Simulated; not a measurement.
Could B₂O₃ exist in this structure?

Plane-wave DFT with scalar-relativistic PAW potentials. The crystal relaxes under PBEsol to Cmc2_1 with a = 7.826 Å, b = 4.624 Å, c = 4.134 Å, 7.48 Å³/atom. No spin polarisation.

```
B O
1.0
     3.91301   -2.31209    0.00000
     3.91301    2.31209    0.00000
     0.00000    0.00000    4.13441
B O
4 6
Direct
  0.99368 0.67605 0.56769
  0.00632 0.32395 0.06769
  0.67605 0.99368 0.06769
  0.32395 0.00632 0.56769
  0.24484 0.75516 0.50000
  0.75516 0.24484 0.00000
  0.07910 0.33969 0.41861
  0.92090 0.66031 0.91861
  0.33969 0.07910 0.91861
  0.66031 0.92090 0.41861
```

Question: Test it against the elements, against displacements at the zone centre and against strain.

Answer:
- Energy over the elements: -2.457 eV/atom (PBEsol, standard states in the same functional, gases uncorrected)
- Optical modes at Γ: all 27 real, 285 to 1267 cm⁻¹ (LDA, without the LO-TO term)
- Least eigenvalue of the elastic tensor: 129 GPa (LDA)

It passes all three tests. So it is a local minimum against everything tried and bound against the elements. Modes at other wave vectors, other structures and decomposition into other compounds weren't tested here. The modes and the tensor belong to cells relaxed at their own level (7.28 Å³/atom for the tensor), not to the cell shown.

Cost: 3 runs of about 50 core-minutes in all, on Intel Xeon Platinum 8259CL (Skylake/Cascade Lake), Intel Xeon Processor @ 2.50GHz (Skylake/Cascade Lake) (shared hosts).